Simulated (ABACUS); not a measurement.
Ge2Mo:

```
Mo Ge
1.0
    -1.66010    1.66010    4.09319
     1.66010   -1.66010    4.09319
     1.66010    1.66010   -4.09319
Mo Ge
1 2
Direct
  0.00000 0.00000 0.00000
  0.33833 0.33833 0.00000
  0.66167 0.66167 0.00000
```

The cell comes from a database or a generator and needn't be the stable form of this composition.

| Item | Value |
| --- | --- |
| Program | ABACUS 3.10.1 |
| Task | single point |
| Functional | PBE |
| Potentials or basis | PseudoDojo NC SR 0.4.1 PBE standard |
| Cutoff | 1361 eV |
| Density cutoff | 5442 eV |
| Basis | DZP LCAO (the cutoffs set its grid) |
| k mesh | 11 × 11 × 11 |
| Occupations | fermi-dirac, width 0.05 eV |
| Spin | no spin polarisation |

On this cell: pressure 5.9 GPa; largest force 0.146 eV/Å; band gap on the k mesh none (metal or under the smearing width).

The same run follows on a disturbed copy (atoms moved at random, drawn with an rms of 0.05 Å):

```
CELL_PARAMETERS angstrom
-1.66010 1.66010 4.09319
1.66010 -1.66010 4.09319
1.66010 1.66010 -4.09319
ATOMIC_POSITIONS crystal
Mo 0.01634 0.99462 0.00767
Ge 0.33169 0.32600 0.98236
Ge 0.66364 0.66549 0.00999
```

Problem. What does the disturbed cell give?

Solution. The energy (extrapolated to zero smearing) moves by +9.3 meV/atom; pressure 6.4 GPa; largest force 0.529 eV/Å; band gap on the k mesh none (metal or under the smearing width).

Forces in eV/Å, atoms in the order of the input:
```
Mo   0.136 -0.411 -0.219
Ge   0.230  0.352 -0.157
Ge  -0.367  0.060  0.376
```

Stress tensor (GPa, compression positive):
```
 5.54  0.02 -0.25
 0.02  5.49  0.05
-0.25  0.05  8.09
```

Caveats: the atomic orbitals were generated for these runs and aren't a published set; the basis of atomic orbitals isn't converged, which shifts pressures, moduli and gaps.

Time and hardware: of two timed runs behind this (PBE single point; inputs of 3 atoms), the shorter took 17 s of wall time and the longer 34 s, on 4 MPI ranks of AMD EPYC 7B13 (Zen 3). Launch command: `OMP_NUM_THREADS=1 mpirun -np 4 abacus > log`. The hosts were shared, so the times are rough.
